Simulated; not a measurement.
**SnS2: do the settings matter for the field gradients?**

Cell: an entry of the Crystallography Open Database (COD), atoms as given.

```
Sn S
1.0
     3.60500    0.00000    0.00000
    -1.80250    3.12202    0.00000
     0.00000    0.00000    5.46000
Sn S
1 2
Direct
  0.00000 0.00000 0.00000
  0.66667 0.33333 0.72900
  0.33333 0.66667 0.27100
```

Atom numbers follow the list; atoms alike are taken as one site, whose name carries the number of the first.

Reference run. All values are calculated (DFT, PBE, plane waves and PAW, scalar-relativistic, 420 eV cutoff, Γ-centred 14×14×8 k-points, Fermi–Dirac smearing 0.02 eV), not measured.

**Question.** The input is changed as follows: `crystal.lattice`: [[3.605, 0.0, 0.0], [-1.8025, 3.1220215806, 0.0], [0.0, 0.0, 5.46]] → [[1.90768308, 0.0, 0.0], [-0.95384154, 1.65210201, 0.0], [0.0, 0.0, 2.88930642]]; `scf.max_iter`: not typed → 80. What happens to V_zz (10²¹ V/m²) and η?

**Answer.** 

```
site  atom  V_zz reference  η reference  V_zz changed  η changed
  Sn     1            0.79         0.00         17.77       0.00
   S     2           -3.45         0.00          1.70       0.00
```

The largest change of V_zz is on Sn, from 0.79 to 17.77. V_zz changes sign on S (same axis). At these positions the changed run has forces up to 199.4 eV/Å, so its atoms aren't at their own equilibrium. Its pressure is 8186 GPa, against 8 GPa in the reference run. The gap closes in the changed run, so its gradients also hang on the k-mesh and the smearing. SCF iterations: 6 and 9. New warnings: efg cores unanswered. The changed input holds a lattice far too small, so its numbers aren't properties of the crystal.

On the reference run: At this cell the PBE pressure is 8 GPa, so with PBE the cell would grow if it were relaxed. Without spin–orbit coupling (the program notes it for Sn) the gradients can shift by some per cent, and by up to a factor of two, as the program warns.

Time and hardware: of two timed runs behind this (inputs of 3 atoms), the shorter needed 6.8 s of wall time and the longer 6.9 s, on one thread of Intel Xeon 6975P-C (Granite Rapids). Launch command: `dft run input.yaml --threads 1 --pin off --max-ram 3072MiB --backend cpu --events-out ev --progress --plain --runs-dir out`. The hosts were shared, and the program was a development build.
